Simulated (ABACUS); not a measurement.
The system is PtS.

```
Pt S
1.0
     3.49446    0.00000    0.00000
     0.00000    3.49446    0.00000
     0.00000    0.00000    6.11629
Pt S
2 2
Direct
  0.00000 0.50000 0.00000
  0.50000 0.00000 0.50000
  0.00000 0.00000 0.25000
  0.00000 0.00000 0.75000
```

The cell comes from a database or a generator and needn't be the stable form of this composition.

- Program: ABACUS 3.10.1
- Task: single point
- Functional: PBE
- Potentials or basis: PseudoDojo NC SR 0.4.1 PBE standard
- Cutoff: 1143 eV
- Density cutoff: 4572 eV
- Basis: plane waves
- k mesh: 8 × 8 × 5
- Occupations: fermi-dirac, width 0.05 eV
- Spin: no spin polarisation

On this cell: pressure 2.4 GPa; largest force under 0.003 eV/Å; band gap on the k mesh 0.46 eV, direct.

The same run follows on a disturbed copy (atoms moved at random, drawn with an rms of 0.05 Å):

```
Pt S
1.0
     3.49446    0.00000    0.00000
     0.00000    3.49446    0.00000
     0.00000    0.00000    6.11629
Pt S
2 2
Cartesian
  0.1123 1.7994 0.0213
  1.7274 0.0286 3.0617
  0.0041 -0.0568 1.5447
  -0.0660 -0.0155 4.6004
```

**Question.** What changes?

**Answer.** The energy moves by +50.7 meV/atom; pressure 2.9 GPa; largest force 2.114 eV/Å; band gap on the k mesh 0.44 eV, direct.

Forces on the atoms (eV/Å):
```
Pt  -1.007 -1.840 -0.270
Pt  -0.574 -0.683  0.166
S    0.383  1.516  0.091
S    1.198  1.007  0.013
```

Stress tensor (GPa, compression positive):
```
 2.47 -0.46  2.29
-0.46  3.04  1.48
 2.29  1.48  3.19
```

Caveats: spin-orbit coupling is left out, which moves the levels of the heavy elements; an odd mesh through Γ misses points on the zone boundary, where band edges often lie.

Timing: of two timed runs behind this (PBE single point; inputs of 4 atoms), the shorter took 23 s of wall time and the longer 81 s, on 4 MPI ranks of AMD EPYC 9R45 (Zen 5). Launch command: `OMP_NUM_THREADS=1 mpirun -np 4 abacus > log`. The hosts were shared, so the times are rough.
